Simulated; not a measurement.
# InGa3N4: properties at the relaxed cell

An exercise on one series of results from a longer session: the logs are not shown, and one member is left open.

Computed with an electronic-structure code (DFT PBEsol, scalar-relativistic, plane waves, PAW, unless a step's input says otherwise).

1 further run of the same task is left out (set aside as unsound or not needed). Runs told in other sessions of the task aren't counted.

## The system as given

Symmetry: P3m1, No. 156, trigonal system. Conventional cell: a = 3.264 Å, b = 3.264 Å, c = 10.713 Å, α = 90.00°, β = 90.00°, γ = 120.00°. Around In (site symmetry 3m) lie 4 N at 2.08 to 2.17 Å. Ga (site symmetry 3m) is surrounded by 4 N at 1.92 to 1.98 Å. Around Ga (site symmetry 3m) lie 4 N at 1.95 to 1.98 Å. N (site symmetry 3m) has 1 Ga at 1.92 Å and 3 In at 2.08 Å in its first shell of neighbours. N (site symmetry 3m) has 4 Ga at 1.95 to 1.98 Å in its first shell of neighbours. N (site symmetry 3m) has 3 Ga at 1.98 Å and 1 In at 2.17 Å in its first shell of neighbours.

As a file:

```xyz
8
Lattice="3.2640 0.0000 0.0000 -1.6320 2.8267 0.0000 0.0000 0.0000 10.7134" Properties=species:S:1:pos:R:3 pbc="T T T"
In    0.0000    0.0000   10.6905
Ga    1.6320    0.9422    2.7787
Ga    1.6320    0.9422    7.9067
Ga    0.0000    0.0000    5.3412
N     1.6320    0.9422    0.8553
N     1.6320    0.9422    5.9577
N     0.0000    0.0000    3.3930
N     0.0000    0.0000    8.5211
```

It goes back to an entry of the Materials Project, which need not be the stable form.

It is the result of an earlier relaxation at this level (volume 12.36 Å³/atom; gap on the mesh: 0.68 eV).

The first run:

File input.yaml:

```yaml
crystal:
  lattice:
    - [3.2310144847, 0.0, 0.0]
    - [-1.6155072424, 2.7981406238, 0.0]
    - [0.0, 0.0, 10.6052202813]
  atoms:
    - { symbol: In, position: [0.0, 0.0, 0.9978595314] }
    - { symbol: Ga, position: [0.6666666667, 0.3333333333, 0.2593647527] }
    - { symbol: Ga, position: [0.6666666667, 0.3333333333, 0.7380161631] }
    - { symbol: Ga, position: [0.0, 0.0, 0.4985515034] }
    - { symbol: "N", position: [0.6666666667, 0.3333333333, 0.0798371275] }
    - { symbol: "N", position: [0.6666666667, 0.3333333333, 0.5561001565] }
    - { symbol: "N", position: [0.0, 0.0, 0.3167078635] }
    - { symbol: "N", position: [0.0, 0.0, 0.7953639019] }
basis:
  ecutwfc: 420
kpoints:
  mp_grid: { grid: [12, 12, 4] }
hamiltonian:
  xc: pbesol
scf:
  occupations: { method: gaussian, width: 0.02 }
output:
  forces: true
  stress: true
  eigenvalues: true
  write_density: true
  write_potential: true
  elf: true
  volumetric_format: npy
relax:
  adjacent_minimum: "off"
  f_tol: 0.01
  max_steps: 30
  cell: { stress_tol: 0.1, fix: [volume] }
```

On the command line:

```sh
$ dft run input.yaml --threads 2 --pin off --max-ram 5120MiB --backend cpu --events-out ev --progress --plain --runs-dir out
```

Steps of the session up to this table: Point at V/V0 = 0.97; The cell scaled to 1.03 of its volume; Point at V/V0 = 0.94; Point at V/V0 = 1.06; Point at V/V0 = 0.91; The cell scaled to 1.10 of its volume; Point at V/V0 = 0.88.

One of the session's tables, all rows but one given; the rest of the session is left out.

It belongs to the step «Fit of the equation of state». 

```
volume (Å³/atom)  energy above the lowest point (meV/atom)  pressure (GPa)  gap on the mesh (eV)
          10.873                                     118.1           28.60                  1.07
          11.244                                      62.6           19.62                  0.98
          11.614                                      26.3           11.99                  0.88
          11.985                                       6.2            5.51                  0.78
          12.356                                       0.0            0.00                  0.68
          12.726                                         ?               ?                     ?
          13.097                                      21.1           -8.65                  0.48
          13.591                                      54.8          -13.03                  0.34
```

**Question.** Estimate the row for volume (Å³/atom) = 12.726.

Worked estimate for «energy above the lowest point (meV/atom)». A straight line through the neighbours (12.356, 0.0) and (13.097, 21.1) gives 0.0 + (21.1 − 0.0) × (12.726 − 12.356) / (13.097 − 12.356) = 10.5; a parabola fitted to 4 rows on both sides gives 5.7.

**Answer.** energy above the lowest point (meV/atom): 5.5; pressure (GPa): -4.68; gap on the mesh (eV): 0.58. In «energy above the lowest point (meV/atom)» the line misses by +5.0 and the parabola by +0.2.

Run times: 7 of the runs behind this (PBEsol fixed-volume relaxation; inputs of 8 atoms) took 65 s to 1.8 min of wall time each (median 73 s), on 2 threads of Arm Neoverse V1. The hosts were shared, so the times are rough. The program was a development build.
